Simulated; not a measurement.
AlN (P6_3mc), ideal shear of a crystal plane

The calculation used DFT r2SCAN, scalar-relativistic, plane waves, PAW. The runs took a 500 eV cutoff, a Γ-centred 8×8×3 mesh and Gaussian smearing (0.05 eV). No spin polarisation. Energies are free energies at this smearing, counted from the undisturbed cell; pressure is positive in compression.

Reference structure (as given, not relaxed at this level; it stands at -0.6 GPa):

```
Al N
1.0
    -3.11100    0.00000    0.00000
    -1.55550   -2.69421    0.00000
     0.00000    0.00000    9.95600
Al N
4 4
Direct
  0.33333 0.33333 0.90375
  0.33333 0.33333 0.40375
  0.66667 0.66667 0.15375
  0.66667 0.66667 0.65375
  0.33333 0.33333 0.09625
  0.33333 0.33333 0.59625
  0.66667 0.66667 0.34625
  0.66667 0.66667 0.84625
```

The cut lies on the cell's a–b face, a (0 0 1) plane (indices in the standard cell, whose axes needn't be the Cartesian ones shown) of area 8.38 Å², between layers 1.92 Å apart. Vector c is tilted by f times 1·a + 0·b (length 3.111 Å) with the atoms' Cartesian places fixed: one unrelaxed fault a cell. The traction is dγ/du, the slope of γ against the slip u in Å. Some rows repeat others by symmetry and weren't run.

```csv
f,γ (mJ/m²),traction (GPa)
0.0000,0,0.0
0.1000,243,15.4
0.2000,931,27.9
0.3000,1884,31.3
0.4000,2734,21.0
0.5000,3075,0.0
0.6000,2734,-21.0
0.7000,1884,-31.3
0.8000,931,-27.9
0.9000,243,-15.4
```

Problem. Read off the first barrier and the stress needed to climb it, and compare with Frenkel's sinusoid.

Solution. The first sampled maximum lies at f = 0.500, a slip of 1.56 Å, with γ ≈ 3075 mJ/m², which stands in for the unstable fault energy γ_us, and the steepest sampled slope before it is 31.3 GPa. A sinusoid γ = γ_us sin²(πu/λ) with its maximum there has λ = 3.11 Å and a largest slope πγ_us/λ = 31.1 GPa (1 mJ/m² per Å = 0.01 GPa). The stand-in is too high: the stress and forces give a traction of 6.7 GPa across the line at this point, so it is no saddle, and slip that bends off the line crosses lower.

Problem. Is there a metastable fault on this line?

Solution. Apart from points where γ returns to about zero, no local minimum shows among the samples, so at this sampling the line offers no fault for a dislocation to split on; a fault can still lie off the line.

The cut is rigid; relaxing the faces lowers these energies and usually the stresses. The start isn't at rest at this level: it stands under -0.6 GPa with forces up to 0.19 eV/Å, so these aren't the figures of the relaxed crystal.

Cost: 6 runs of about 6 core-minutes in all, on Intel Xeon Processor @ 2.50GHz (Skylake/Cascade Lake) (shared hosts).